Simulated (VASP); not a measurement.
ZrO2:

```xyz
12
Lattice="5.2600 0.0000 0.0000 0.0000 5.0680 0.0000 0.0000 0.0000 5.0770" Properties=species:S:1:pos:R:3 pbc="T T T"
Zr    2.7878    3.7148    1.2692
Zr    2.4722    1.3532    3.8077
Zr    0.1578    1.3532    1.2692
Zr    5.1022    3.7148    3.8077
O     3.8345    2.3465    2.5385
O     1.4255    2.7215    0.0000
O     1.2045    2.7215    2.5385
O     4.0555    2.3465    0.0000
O     4.5289    4.7234    2.0003
O     0.7311    0.3446    4.5388
O     1.8989    0.3446    2.0003
O     3.3611    4.7234    4.5388
```

Measurements of this composition are mostly on another form, of space group No. 14.

Base run:

* Program: VASP 6.6.1
* Functional: BLYP
* Potentials or basis: VASP PAW PBE potentials, release 64 (Zr_sv, O)
* Cutoff: 520 eV
* k mesh: 4 × 4 × 4
* Occupations: fermi-dirac, width 0.05 eV
* Spin: no spin polarisation

Its results: band gap on the k mesh 3.91 eV, indirect (least direct gap 4.04 eV); pressure 13.7 GPa; largest force 0.262 eV/Å.

After a change of settings the same cell gave: band gap on the k mesh 3.91 eV, indirect (least direct gap 4.04 eV); pressure 11.0 GPa; largest force 0.248 eV/Å. Which change was it?
A. functional from BLYP to RPBE
B. functional from BLYP to revPBE
C. functional from BLYP to LDA; potentials or basis from VASP PAW PBE potentials, release 64 (Zr_sv, O) to VASP PAW LDA potentials, release 64 (Zr_sv, O)
D. functional from BLYP to PBE

A.

Caveats: the PAW data sets were made with another functional, which shifts forces and pressure a little.

Cost: 6 timed runs behind this (inputs of 12 atoms) took 15 to 18 min of wall time each (median 16 min), on one MPI rank of Intel Xeon Platinum 8488C (Sapphire Rapids). Among them: BLYP band structure, 15 min; RPBE band structure, 15 min; LDA band structure, 17 min; PBE band structure, 18 min; revPBE band structure, 18 min. Launch command: `mpirun -np 1 vasp_std > vasp.out`. Each time covers all that its run computed. The hosts were shared with other jobs.
